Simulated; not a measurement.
¹¹B NMR of the central transition in Ca₂BN₂Cl

Cell: a computed structure from the Materials Project (it need not be an observed phase).

Space group Pnma (No. 62); a = 11.7307, b = 3.9204, c = 9.0446 Å.

```csv
site,Wyckoff,site symmetry,x,y,z
Ca1,4c,.m.,0.5902,0.2500,0.8916
Ca5,4c,.m.,0.8297,0.7500,0.9493
B,4c,.m.,0.1655,0.7500,0.3182
N13,4c,.m.,0.7129,0.7500,0.3165
N16,4c,.m.,0.1224,0.7500,0.4572
Cl,4c,.m.,0.0612,0.7500,0.8474
```

One atom of each set is listed.

All values are calculated (DFT, r2SCAN, plane waves and PAW, scalar-relativistic, 500 eV cutoff, Γ-centred 3×7×3 k-points, Fermi–Dirac smearing 0.02 eV), not measured.

¹¹B has I = 3/2 and Q = 40.59 mb (Pyykkö 2018); at 23.5 T its Larmor frequency is ν₀ = 321.1 MHz. Only the quadrupole interaction is simulated: positions count from each site's isotropic chemical shift, and J coupling is left out, as are shift anisotropy and dipolar coupling, which fast spinning averages.

(1) Give C_Q, η, the quadrupolar product P_Q = |C_Q|(1 + η²/3)^½, the second-order isotropic shift and the breadth of the pattern (fast magic-angle spinning) for each B site.

## Answers

(1) 

| site | first shell | C_Q (MHz) | η | P_Q (MHz) | δ_QIS (ppm) | breadth (kHz) |
| --- | --- | --- | --- | --- | --- | --- |
| B | 2 N at 1.34–1.35 Å, angle 177°; also 4 Ca at 2.85–3.11 Å | -3.51 | 0.03 | 3.51 | -2.99 | 2.08 |

δ_QIS = −(ν_Q²/30ν₀²)[I(I+1) − 3/4](1 + η²/3) × 10⁶ ppm with ν_Q = 3|C_Q|/[2I(2I−1)]; it falls as 1/B₀² in ppm, and the breadth as 1/B₀ in kHz.

At B V_zz points along the line of its two bonds (within 1°).

The largest force is 0.3 eV/Å, so the atoms aren't at the calculated equilibrium and relaxing them would move these values.

The run took 78 s of wall time (78 s of CPU time) and 1.8 GiB at its peak, on 1 thread of Intel Xeon 6975P-C (Granite Rapids) (x86_64; 32 cores open to the job, memory cap 2.5 GiB, no GPU), a shared host with a load of 0.6 a core.
